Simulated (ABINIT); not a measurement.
# TaW (Cmmm) in ABINIT: single point with PBEsol

Aim: the single point of TaW with PBEsol.

Program: ABINIT 10.8.3 (patched build). These are calculated values, not measurements. Logs are shortened: lines on timing, memory, paths and dates and some standing lists are left out, and cuts for length are marked. The log counts tension as positive stress, the text compression.

## (1) The crystal as given

It takes space group Cmmm (No. 65, orthorhombic). Conventional cell: a = 3.228 Å, b = 4.614 Å, c = 4.521 Å, α = 90.00°, β = 90.00°, γ = 90.00°. W (site symmetry mmm) is surrounded by 4 Ta at 2.78 Å and 4 W at 2.82 Å. Ta (site symmetry mmm) has 4 W at 2.78 Å and 4 Ta at 2.82 Å as nearest neighbours.

The cell comes from a database or a generator and needn't be the stable form of this composition.

## (2) Single point, PBEsol

run.abi

```
# Pseudopotentials
pp_dirpath "./"
pseudos "W.upf, Ta.upf"

# Structure
acell 3*1.0
rprim
     3.0502613430    -4.3596463575     0.0000000000
     3.0502613430     4.3596463575     0.0000000000
     0.0000000000     0.0000000000     8.5442046952
ntypat 2
znucl 74 73
natom 2
typat 1 2
xcart
     1.6141287900     0.0000000000     2.2606992050
     0.0000000000     0.0000000000     0.0000000000 Angstrom
chkprim 0
chksymtnons 0
tolsym 1.0e-6

# Plane-wave basis
ecut 31.0

# k points
kptopt 1
ngkpt 8 8 4
nshiftk 1
shiftk 0.0 0.0 0.0

# Exchange and correlation
ixc -116133

# Bands and occupations
nband 18
occopt 3
tsmear 0.00183747

# SCF cycle
nstep 100
tolvrs 1.0e-10

# Output
iomode 3
prtwf 0
prtden 0
prteig 0
prtebands 0
```

Potentials or basis: PseudoDojo NC SR PBEsol v0.4.1 standard.

The run is started by

```bash
> mpirun --bind-to none -np 4 abinit run.abi > log 2>&1
```

run.abo:

```text
.Version 10.8.3 of ABINIT
 Symmetries : space group Cm m m (# 65); Bravais oC (1-face-center ortho.)
================================================================================
 Values of the parameters that define the memory need of the present run
     intxc =       0    ionmov =       0      iscf =       7    lmnmax =       8
     lnmax =       8     mgfft =      45  mpssoang =       4    mqgrid =    3001
     natom =       2  nloc_mem =       1    nspden =       1   nspinor =       1
    nsppol =       1      nsym =       8    n1xccc =    2501    ntypat =       2
    occopt =       3   xclevel =       2
       mpw =        1893          nfft =       40500          nkpt =          63
================================================================================
================================================================================

--------------------------------------------------------------------------------
------------- Echo of variables that govern the present computation ------------
--------------------------------------------------------------------------------
 -outvars: echo values of preprocessed input variables --------
            acell      1.0000000000E+00  1.0000000000E+00  1.0000000000E+00 Bohr
              amu      1.83850000E+02  1.80947900E+02
          chkprim           0
      chksymtnons           0
             ecut      3.10000000E+01 Hartree
                       outvar_i_n : Printing only first  50 k-points.
              ixc     -116133
                       outvar_i_n : Printing only first  50 k-points.
         kptrlatt        8    0    0      0    8    0      0    0    4
          kptrlen      3.41768188E+01
            natom           2
            nband          18
            ngfft          30      30      45
             nkpt          63
            nstep         100
             nsym           8
           ntypat           2
                       prtocc : prtvol=0, do not print more k-points.
           occopt           3
           prtden           0
        prtebands           0
           prteig           0
            prtwf           0
            rprim      3.0502613430E+00 -4.3596463575E+00  0.0000000000E+00
                       3.0502613430E+00  4.3596463575E+00  0.0000000000E+00
                       0.0000000000E+00  0.0000000000E+00  8.5442046952E+00
          spgroup          65
           tolsym      1.00000000E-06
           tolvrs      1.00000000E-10
           tsmear      1.83747000E-03 Hartree
            typat      1  2
                       outvars : Printing only first  50 k-points.
           xangst      1.6141287900E+00  9.2182053194E-17  2.2606992050E+00
                       1.0810649604E-09 -6.9419384341E-27  1.5385581344E-09
            xcart      3.0502613450E+00  1.7419883426E-16  4.2721023505E+00
                       2.0429166995E-09 -1.3118362423E-26  2.9074535028E-09
             xred      5.0000000033E-01  5.0000000033E-01  5.0000000034E-01
[... 95 lines left out ...]
 ------------------------------------------------
 Atom  Sphere_radius  Integrated_density
    1        2.00000         10.14399293
    2        2.00000          9.28258777
================================================================================

 ----iterations are completed or convergence reached----

 Mean square residual over all n,k,spin=   18.343E-07; max=  61.710E-05
 reduced coordinates (array xred) for    2 atoms
       0.500000000335      0.500000000335      0.500000000340
       0.000000000335      0.000000000335      0.000000000340
 rms dE/dt=  0.0000E+00; max dE/dt=  0.0000E+00; dE/dt below (all hartree)
    1       0.000000000000      0.000000000000      0.000000000000
    2       0.000000000000      0.000000000000      0.000000000000

 cartesian coordinates (angstrom) at end:
    1      1.61412879000000     0.00000000000000     2.26069920500000
    2      0.00000000108106    -0.00000000000000     0.00000000153856

 cartesian forces (hartree/bohr) at end:
    1     -0.00000000000000    -0.00000000000000    -0.00000000000000
    2     -0.00000000000000    -0.00000000000000    -0.00000000000000
 frms,max,avg= 0.0000000E+00 0.0000000E+00   0.000E+00  0.000E+00  0.000E+00 h/b

 cartesian forces (eV/Angstrom) at end:
    1     -0.00000000000000    -0.00000000000000    -0.00000000000000
    2     -0.00000000000000    -0.00000000000000    -0.00000000000000
 frms,max,avg= 0.0000000E+00 0.0000000E+00   0.000E+00  0.000E+00  0.000E+00 e/A
 length scales=  1.000000000000  1.000000000000  1.000000000000 bohr
              =  0.529177210544  0.529177210544  0.529177210544 angstroms
 Fermi (or HOMO) energy (hartree) =   0.58995   Average Vxc (hartree)=  -0.50478
 Eigenvalues (hartree) for nkpt=  63  k points:
 kpt#   1, nband= 18, wtk=  0.00391, kpt=  0.0000  0.0000  0.0000 (reduced coord)
  -2.10879   -1.87275   -0.79710   -0.78303   -0.77671   -0.64101   -0.62744   -0.62043
   0.27837    0.40573    0.50540    0.58437    0.59043    0.60173    0.65133    0.69039
   0.69872    0.73527
      occupation numbers for kpt#   1
   2.00000    2.00000    2.00000    2.00000    2.00000    2.00000    2.00000    2.00000
   2.00000    2.00000    2.00000    1.90834    0.86965    0.00328    0.00000    0.00000
   0.00000    0.00000
 prteigrs : prtvol=0 or 1, do not print more k-points.

--- !EnergyTerms
iteration_state     : {dtset: 1, }
comment             : Components of total free energy in Hartree
kinetic             :  3.74701136887211E+01
hartree             :  1.54673902485719E+01
xc                  : -3.11790014188001E+01
Ewald energy        : -1.08745437038166E+02
psp_core            :  3.94723279038783E+00
local_psp           : -7.50571282702362E+01
non_local_psp       :  1.71800427423897E+01
internal            : -1.40916787257131E+02
'-kT*entropy'       : -5.48042645372627E-04
total_energy        : -1.40917335299777E+02
total_energy_eV     : -3.83455603959664E+03
band_energy         : -1.10748348545151E+01
...

 Cartesian components of stress tensor (hartree/bohr^3)
  sigma(1 1)=  2.00044186E-04  sigma(3 2)=  0.00000000E+00
  sigma(2 2)=  1.80200488E-04  sigma(3 1)=  0.00000000E+00
  sigma(3 3)=  1.16252947E-04  sigma(2 1)=  0.00000000E+00

-Cartesian components of stress tensor (GPa)         [Pressure= -4.8692E+00 GPa]
- sigma(1 1)=  5.88550315E+00  sigma(3 2)=  0.00000000E+00
- sigma(2 2)=  5.30168139E+00  sigma(3 1)=  0.00000000E+00
- sigma(3 3)=  3.42027978E+00  sigma(2 1)=  0.00000000E+00

== END DATASET(S) ==============================================================
================================================================================

 -outvars: echo values of variables after computation  --------
            acell      1.0000000000E+00  1.0000000000E+00  1.0000000000E+00 Bohr
           etotal     -1.4091733530E+02
            fcart     -0.0000000000E+00 -0.0000000000E+00 -0.0000000000E+00
                      -0.0000000000E+00 -0.0000000000E+00 -0.0000000000E+00
            rprim      3.0502613430E+00 -4.3596463575E+00  0.0000000000E+00
                       3.0502613430E+00  4.3596463575E+00  0.0000000000E+00
                       0.0000000000E+00  0.0000000000E+00  8.5442046952E+00
           strten      2.0004418607E-04  1.8020048775E-04  1.1625294694E-04
                       0.0000000000E+00  0.0000000000E+00  0.0000000000E+00
           xangst      1.6141287900E+00  9.2182053194E-17  2.2606992050E+00
                       1.0810649604E-09 -6.9419384341E-27  1.5385581344E-09
             xred      5.0000000033E-01  5.0000000033E-01  5.0000000034E-01
                       3.3487568274E-10  3.3487568274E-10  3.4028369011E-10
 Calculation completed.
```

Wall time 13 s (4 MPI ranks of Intel Xeon 6975P-C (Granite Rapids), shared host); peak memory 0.28 GiB.

What came out:

```
Free energy                                           : -3834.5560 eV
Pressure                                              : -4.9 GPa
Band gap on the k mesh                                : none (metal or under the smearing width)
Valence electrons inside the program's atomic spheres : W 10.14; Ta 9.28
```

Stress tensor (GPa, compression positive):
```
-5.89  0.00  0.00
 0.00 -5.30  0.00
 0.00  0.00 -3.42
```

Levels at points of the mesh, in eV from the Fermi level:
| k point | band 11 | band 12 | band 13 | band 14 | band 15 | band 16 | band 17 | band 18 |
| --- | --- | --- | --- | --- | --- | --- | --- | --- |
| (0.00, 0.00, 0.00) | -2.30 | -0.15 | 0.01 | 0.32 | 1.67 | 2.73 | 2.96 | 3.95 |
| (0.50, 0.00, 0.00) | -2.19 | -1.68 | -1.27 | -0.86 | 2.26 | 3.49 | 3.64 | 5.10 |
| (0.50, 0.50, 0.00) | -4.52 | -2.31 | 1.31 | 3.44 | 4.52 | 5.55 | 6.33 | 6.64 |
| (0.00, 0.00, 0.50) | -1.63 | -0.91 | -0.67 | -0.18 | 1.99 | 2.04 | 2.81 | 3.36 |
| (0.50, 0.00, 0.50) | -2.46 | -2.06 | 1.30 | 1.70 | 2.93 | 3.14 | 4.37 | 4.96 |
| (0.50, 0.50, 0.50) | -2.69 | -2.31 | 0.11 | 0.74 | 1.05 | 1.79 | 5.66 | 7.63 |

Caveat: the cutoff is short for stress, so the pressure is rough. The run has no spin-orbit coupling, so splittings on Ta, W are missing.
